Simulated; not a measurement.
A plane-wave DFT run (scalar-relativistic PAW potentials unless the input names others): input and command.

```yaml
crystal:
  lattice:
    - [2.0481868492, 1.19852956, 6.4062887812]
    - [-2.0481868492, 1.19852956, 6.4062887812]
    - [0.0, -2.3490341263, 6.397419872]
  atoms:
    - { symbol: Ba, position: [0.5, 0.5, 0.5] }
    - { symbol: Hg, position: [0.0, 0.0, 0.0] }
    - { symbol: O, position: [0.8981356695, 0.8981356695, 0.8981356695] }
    - { symbol: O, position: [0.1018643305, 0.1018643305, 0.1018643305] }
basis:
  ecutwfc: 420
kpoints:
  mp_grid: { grid: [9, 9, 9] }
hamiltonian:
  xc: pbesol
scf:
  occupations: { method: fixed }
  max_iter: 50
output:
  forces: true
  eigenvalues: true
  stress: true
```

```bash
dft run input.yaml --threads 1 --pin off --max-ram 2560MiB --backend cpu --events-out ev --progress --plain --runs-dir out
```

Abridged log:
```
Pseudopotentials: kind: paw
Pseudopotential: Ba, paw, valence charge 10, recommended cutoff 420 eV (normal)
Pseudopotential: Hg, paw, valence charge 20, recommended cutoff 420 eV (normal)
Pseudopotential: O, paw, valence charge 6, recommended cutoff 420 eV (normal)
Functional definition: PBEsol
Crystal: 4 atoms, lattice volume = 93.054 Å³
Basis set: ecut = 420 eV, 1807 PW (Γ), FFT grids on a1−a3, a2−a3, a3, exchange–correlation on 60×60×96 points (8 copies of the dense FFT grid, shifted against one another)
Bands: 26, of which v1, the nominal top of the filled ones, is band 21 counted from 1 (20 counted from 0)
Symmetry: 4 space group operations
Space group: C2/m (ITA 12), of the structure as read, at distance tolerance 4.5e-5 Å
k-points: 205 of 729
Initial density: superposition of atomic densities (neutral atoms: chi_scale 0, normalization atom), corrected by the library's trained network
Initial wavefunctions: pseudopotential atomic-orbital guess
Functional: x = pbesol(κ = 0.804, μ = 0.12345679), c = pbesol(β = 0.046)
SCF iter   1: F=—  HF=-20653.939058 eV  |F-HF|=—  |Δ(HF+E_count)|=         —  Δρ=1.05e-2  dr2=9.39e-2  ethr=1.77e-3  ⟨swp⟩=4.4  Hψ=20788  notcnv=0  defer=550
SCF iter   2: F=—  HF=-20653.919706 eV  |F-HF|=—  |Δ(HF+E_count)|=   1.94e-2  Δρ=3.41e-3  dr2=1.07e-2  ethr=2.24e-4  ⟨swp⟩=2.5  Hψ=11625  notcnv=0  defer=611
SCF iter   3: F=—  HF=-20653.918002 eV  |F-HF|=—  |Δ(HF+E_count)|=   1.70e-3  Δρ=9.31e-4  dr2=1.47e-3  ethr=2.54e-5  ⟨swp⟩=2.3  Hψ=8436  notcnv=0  defer=410
automatic band count: iteration 3 solves 25 bands in place of 26: the levels show a gap, and the empty bands left out lie too high to hold charge; the band table lists the bands solved (type scf.n_extra_bands for more)
SCF iter   4: F=—  HF=-20653.918058 eV  |F-HF|=—  |Δ(HF+E_count)|=   5.59e-5  Δρ=2.97e-4  dr2=1.44e-4  ethr=3.50e-6  ⟨swp⟩=2.2  Hψ=9173  notcnv=0  defer=410
SCF iter   5: F=—  HF=-20653.918105 eV  |F-HF|=—  |Δ(HF+E_count)|=   4.68e-5  Δρ=7.79e-5  dr2=7.14e-6  ethr=3.43e-7  ⟨swp⟩=2.6  Hψ=9020  notcnv=0  defer=410
SCF iter   6: F=—  HF=-20653.918100 eV  |F-HF|=—  |Δ(HF+E_count)|=   4.50e-6  Δρ=1.98e-5  dr2=4.04e-7  ethr=1.70e-8  ⟨swp⟩=2.0  Hψ=8774  notcnv=0  defer=101
SCF iter   7: F=-20653.918101 eV  HF=-20653.918101 eV  |F-HF|=1.90e-8  |Δ(HF+E_count)|=   6.44e-7  Δρ=5.75e-6  dr2=3.18e-8  ethr=2.38e-10  ⟨swp⟩=9.2  Hψ=32132  notcnv=0
SCF 1 converged in 7 iterations: F = -20653.918101 eV  dr2 = 3.18e-8
SCF converged after 7 iterations
Free energy (F): -20653.918101 eV
Harris-Foulkes:  -20653.918101 eV  (|F-HF|=1.90e-8)
Internal energy: -20653.918101 eV  (E = F + TS)
E sigma→0 (E₀):  -20653.918101 eV
Fermi energy:    6.439851 eV
--- Forces (eV/Å), atoms counted from 1 ---
  atom   1  Ba     0.00000000     0.00000000     0.00000000
  atom   2  Hg     0.00000000     0.00000000     0.00000000
  atom   3  O      0.00000000    -0.01536430    -0.00133006
  atom   4  O      0.00000000     0.01536430     0.00133006
--- Stress (GPa, compression-positive) ---
        0.052451       0.000000       0.000000
        0.000000      -0.059528      -0.098665
        0.000000      -0.098665       0.003419
  P = ⅓ Tr σ = -0.0012 GPa (-0.012 kbar)
```

One setting here is unusual or wrong in general: fixed occupations typed without regard to the gap (scf.occupations: {"method": "gaussian", "width": 0.05} → {"method": "fixed"}). For this cell it did little harm to the result: the run converged in 7 SCF iterations (reference: 7) with an energy at zero smearing within 0.01 meV/atom of the reference's, pressure 0.00 GPa, largest force 0.015 eV/Å, gap on the mesh 2.49 eV. A reference run from the same start on usual settings converged with pressure 0.00 GPa, largest force 0.015 eV/Å, gap on the mesh 2.49 eV.

Time: 12 s on 1 thread of Intel(R) Xeon(R) 6975P-C (Granite Rapids) (shared host), peak memory 0.65 GiB.